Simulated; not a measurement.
YN:

```
Y N
1.0
     0.00000    2.64799    2.64799
     2.64799    0.00000    2.64799
     2.64799    2.64799    0.00000
Y N
1 1
Direct
  0.00000 0.00000 0.00000
  0.25000 0.25000 0.25000
```

The cell comes from a database or a generator and needn't be the stable form of this composition.

Below is the output of the unnamed code for this cell. Logs are shortened: lines on timing, memory, paths and dates and some standing lists are left out, and cuts for length are marked.

```text
Warning: RAYON_NUM_THREADS=1 ignored (pool sized by the plan → 1); use --threads N
hamiltonian.pseudopotentials.datasets: crystal makes datasets for this crystal and solves the spheres of its atoms anew in each pass: cutoff 310.0 eV, the density's 1240.0 eV;, for an error of 0.50 meV an atom under PBE, 1.0 meV for the cell; an energy difference from a run of another recipe may be off by several times the error for the cell, under r2SCAN by more, where some 0.1 meV an atom stays at smaller errors; N in spheres of 1.069 Å, 5 of its electrons in bands; Y in spheres of 1.217 Å, 11 of its electrons in bands
Engine: dft, x86_64-unknown-linux-gnu
Pseudopotentials: kind: all_electron
Pseudopotential: Y, paw, valence charge 11, recommended cutoff 310 eV (normal), crystal/all_electron/pbe/scalar/gaussian/Y, Koelling and Harmon's equation, gaussian nucleus
Pseudopotential: N, paw, valence charge 5, recommended cutoff 310 eV (normal), crystal/all_electron/pbe/scalar/gaussian/N, Koelling and Harmon's equation, gaussian nucleus
Functional definition: HSE06
  parameter a = 0.25
  parameter omega = 0.11/bohr
  exchange = pbe_x - a*pbe_x_sr(omega) + a*exact_x_sr(omega)
  correlation = pbe_c
Crystal: 2 atoms, lattice volume = 37.135 Å³
Basis set: ecut = 310 eV, 459 PW (Γ), exchange–correlation on 48×48×48 points (8 copies of the dense FFT grid, shifted against one another)
Bands: 12, of which v1, the nominal top of the filled ones, is band 8 counted from 1 (7 counted from 0)
Symmetry: 24 space group operations
Space group: F-43m (ITA 216), of the structure as read, at distance tolerance 3.3e-5 Å
k-points: 16 of 216 (time reversal used)
Non-local potential: Y, projectors of the file, l = 0: 2, l = 1: 2, l = 2: 1
Non-local potential: N, projectors of the file, l = 0: 1, l = 1: 2
PAW form: soft (Blöchl's): semilocal exchange-correlation on the pseudo side does not see the compensation charge
PAW one-centre angular grid: Y, 590 points (default); XC on its mesh's 1853 points in the sphere
PAW one-centre angular grid: N, 110 points (default); XC on its mesh's 1979 points in the sphere
Initial density: superposition of atomic densities (neutral atoms: chi_scale 0, normalization atom)
Initial wavefunctions: pseudopotential atomic-orbital guess
Functional: x = pbe(κ = 0.804, μ = 0.2195149727645171) + 0.25 (exact − pbe) at short range (hse, ω = 0.20786987370883472 Å⁻¹), c = pbe(β = 0.06672455060314922); HSE06 as pw.x's `hse` composes it (authors' and Libxc's form: `xc: wpbeh`)
iter 1 solved again at ethr=9.79e-2 eV; its pass at ethr=1.00e-1 eV (dr2=1.57e1 eV) is discarded
SCF iter   1: F=—  HF=-93615.787396 eV  |F-HF|=—  |Δ(HF+E_count)|=         —  Δρ=1.74e-1  dr2=1.55e1  ethr=9.79e-2  ⟨swp⟩=2.1  Hψ=1000  notcnv=0
[... 16 lines left out ...]
  greatest PAW one-centre occupation: 0.981 electrons in one spin orbital (limit 2), on the Y atom at site 0 (counted from 0), in its partial waves of l = 0
hybrid outer 1: dexx = +1.516e-10 eV
hybrid SCF converged: 1 outer / 13 inner (+0 warm-up), last move |dexx| = 1.52e-10 eV
Stability not checked: this state was not tested for a lower state beside it, because the functional holds exact exchange (a hybrid, or Hartree-Fock), whose exchange loop this test does not read (fock_operator; see scf.lower_state_search)
Free energy (F): -93613.131167 eV
Harris-Foulkes:  -93613.131167 eV  (|F-HF|=2.08e-8)
Internal energy: -93613.131167 eV  (E = F + TS)
E sigma→0 (E₀):  -93613.131167 eV
Past the cutoff: the bands carry plane waves up to 1.75 times it, of which those up to 1.5 times it add -0.000335 eV an atom, each by itself; the spheres take 0.000271 eV an atom off the energy for waves past 1.75 times it
Past the cutoffs: a stress includes 0.0018 GPa for waves and charges beyond them, in addition to the slope of what the spheres take
In the spheres:  the bands' charges fall short by 9.1e-7 e at most (sound up to 1e-3)
Fermi energy:    10.418783 eV
--- Per-component energies (eV) ---
  E_band       = -106.735190
  E_kinetic    = 329.125991
  E_local      = -628.449860  (includes V_loc(G=0)·N_el)
  E_nonlocal   = 19.340760
  E_hartree    = 283.603592
  E_xc         = -131.911072
  E_vxc        = -169.434668  (∫ρ·V_xc dr)
  E_exx        = -40.552801  (= α·E_x^exact, valence–valence)
  E_paw        = -93878.323038  (= ΣΔE_a)
  E_vpaw       = -1607.404083  (= ΣTr[D̂ρ^β])
  E_ewald      = -1029.950987
  E_smearing   = -0.000000  (= −TS)
  E_closure    = 1463.986249  (closes the sum)
  Σ components = -93613.131167   (vs F -93613.131167, Δ=0.00e0)
  The terms above E_closure are by the made datasets' own strengths, without shells solved beside the bands.
--- Forces (eV/Å), atoms counted from 1 ---
  atom   1  Y      0.00000000    -0.00000000    -0.00000000
  atom   2  N     -0.00000000     0.00000000     0.00000000
  max |Σ_I F_I| component: 7.40e-17 eV/Å
--- Stress (GPa, compression-positive) ---
       -2.774452       0.000000      -0.000000
        0.000000      -2.774452       0.000000
       -0.000000       0.000000      -2.774452
  P = ⅓ Tr σ = -2.7745 GPa (-27.745 kbar)
--- Band table (eV; the first three rows and the last of 16) ---
  k-point 0: bands = ["-34.0908", "-12.6203", "-12.6203", "-12.6203", "-4.2997", "7.2430", "7.2430", "7.2430", "11.8617", "15.6765"]
  k-point 1: bands = ["-34.0772", "-12.8180", "-12.6418", "-12.6418", "-4.0509", "6.9229", "7.4021", "7.4021", "12.9949", "15.3070"]
  k-point 2: bands = ["-34.0499", "-13.1821", "-12.6844", "-12.6844", "-3.6303", "6.9197", "7.6742", "7.6742", "14.3461", "15.3621"]
  k-point 15: bands = ["-34.0182", "-13.2926", "-12.9208", "-12.8437", "-3.1612", "6.7161", "8.1772", "8.8421", "12.1141", "14.7207"]
```

**Question.** What input gives this log?

**Answer.** Single point with HSE06, no spin polarisation. The files as run (others can give the same):

input.yaml
```yaml
crystal:
  lattice:
    - [0.0, 2.647993, 2.647993]
    - [2.647993, 0.0, 2.647993]
    - [2.647993, 2.647993, 0.0]
  atoms:
    - { symbol: "Y", position: [0.0, 0.0, 0.0] }
    - { symbol: "N", position: [0.25, 0.25, 0.25] }
kpoints:
  mp_grid: { grid: [6, 6, 6] }
scf:
  occupations: { method: fermi_dirac, width: 0.05 }
hamiltonian:
  xc: hse06
  pseudopotentials: { kind: all_electron, datasets: crystal }
output:
  forces: true
  stress: true
```

Potentials or basis: all-electron PAW datasets made for the crystal.
Command:
```bash
$ dft run input.yaml --threads 1 --pin off --max-ram 3072MiB --backend cpu --events-out ev --progress --plain --runs-dir out
```

Timing: a run of the HSE06 single point behind this (2 atoms in its input) took 3.6 min (wall time) on one thread of Arm Neoverse V1, with a peak memory of 0.8 GiB. The host was shared, so the time is rough. The unnamed code was a development build.
